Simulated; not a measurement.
# Calculated gradients around a point defect for BeS with fluorine replacing S

Defect: fluorine replacing S, cell charge +1, 54 atoms; a supercell of BeS (zinc blende type, F-43m) built from a computed structure from the Materials Project (it need not be an observed phase), with all atoms left at the host's positions.

Space group F-43m (No. 216); a = 14.6109 Å.

| site | Wyckoff | site symmetry | x | y | z |
| --- | --- | --- | --- | --- | --- |
| Be1 | 16e | .3m | 0.4167 | 0.0833 | 0.4167 |
| Be3 | 24g | 2.mm | 0.7500 | 0.0833 | 0.7500 |
| Be5 | 48h | ..m | 0.7500 | 0.9167 | 0.5833 |
| Be14 | 4d | -43m | 0.7500 | 0.7500 | 0.7500 |
| Be18 | 16e | .3m | 0.0833 | 0.5833 | 0.9167 |
| F | 4a | -43m | 0.5000 | 0.0000 | 0.5000 |
| S29 | 48h | ..m | 0.6667 | 0.0000 | 0.6667 |
| S32 | 16e | .3m | 0.8333 | 0.8333 | 0.6667 |
| S36 | 16e | .3m | 0.1667 | 0.6667 | 0.8333 |
| S42 | 24f | 2.mm | 0.0000 | 0.6667 | 0.0000 |

One atom of each set is listed; the run and its k-mesh use a cell of 54 atoms with edges of 10.33, 10.33, 10.33 Å.

Method: Kohn–Sham DFT, PBE, plane waves and PAW, scalar-relativistic, 420 eV cutoff, Γ-centred 2×2×2 k-points, Fermi–Dirac smearing 0.01 eV, cell charge +1.

Conventions: |V_zz| ≥ |V_yy| ≥ |V_xx|, η = (V_xx − V_yy)/V_zz, C_Q = eQV_zz/h.

Moments used: Q(9Be) = 52.88 mb; Q(33S) = -69.40 mb. A dash for C_Q marks nuclei without such a moment.

Problem. What gradients do the nuclei at and around the defect feel?

Solution. The run is not spin-polarised.

```json
{"site": "F", "atoms alike": "1", "distance (Å)": "0.00", "to the next image (Å)": "10.33", "V_zz (10²¹ V/m²)": "0.00", "η": "–", "C_Q (MHz)": "–"}
{"site": "Be1", "atoms alike": "4", "distance (Å)": "2.11", "to the next image (Å)": "8.70", "V_zz (10²¹ V/m²)": "0.79", "η": "0.00", "C_Q (MHz)": "1.01"}
{"site": "S29", "atoms alike": "12", "distance (Å)": "3.44", "to the next image (Å)": "6.89", "V_zz (10²¹ V/m²)": "2.02", "η": "0.22", "C_Q (MHz)": "-3.39"}
{"site": "Be5", "atoms alike": "12", "distance (Å)": "4.04", "to the next image (Å)": "7.20", "V_zz (10²¹ V/m²)": "-0.035", "η": "0.81", "C_Q (MHz)": "-0.044"}
{"site": "S42", "atoms alike": "6", "distance (Å)": "4.87", "to the next image (Å)": "7.70", "V_zz (10²¹ V/m²)": "-0.17", "η": "0.07", "C_Q (MHz)": "0.279"}
{"site": "Be3", "atoms alike": "6", "distance (Å)": "5.31", "to the next image (Å)": "5.31", "V_zz (10²¹ V/m²)": "-0.058", "η": "0.47", "C_Q (MHz)": "-0.074"}
{"site": "S36", "atoms alike": "4", "distance (Å)": "5.96", "to the next image (Å)": "5.96", "V_zz (10²¹ V/m²)": "-0.39", "η": "0.00", "C_Q (MHz)": "0.660"}
{"site": "S32", "atoms alike": "4", "distance (Å)": "5.96", "to the next image (Å)": "5.96", "V_zz (10²¹ V/m²)": "-0.36", "η": "0.00", "C_Q (MHz)": "0.602"}
{"site": "Be18", "atoms alike": "4", "distance (Å)": "6.33", "to the next image (Å)": "6.33", "V_zz (10²¹ V/m²)": "0.007", "η": "0.00", "C_Q (MHz)": "0.009"}
{"site": "Be14", "atoms alike": "1", "distance (Å)": "6.33", "to the next image (Å)": "6.33", "V_zz (10²¹ V/m²)": "0.00", "η": "–", "C_Q (MHz)": "0"}
```

In the pure host every site is cubic and has no gradient, so all of these come from the defect and its images; values under about 0.05 can also be numerical noise.

The impurity has 4 Be at 2.11 Å.

The defect repeats with the cell of 54 atoms, so it feels its images. Be3, S36, S32, Be18 and Be14 lie about as near to a second image as to the first, so V_zz and η there (zeros too) aren't those beside a lone defect. A uniform background compensates the cell's charge. The neighbours have not yet relaxed around the defect (largest force 0.50 eV/Å), and relaxing can change the values around it severalfold.

Timing: the run behind this (54 atoms in its input) took 28 s on one thread of Intel Xeon Platinum 8488C (Sapphire Rapids). Command: `dft run input.yaml --threads 1 --pin off --max-ram 3072MiB --backend cpu --events-out ev --progress --plain --runs-dir out`. The machine was shared with other jobs. The program was a development build.
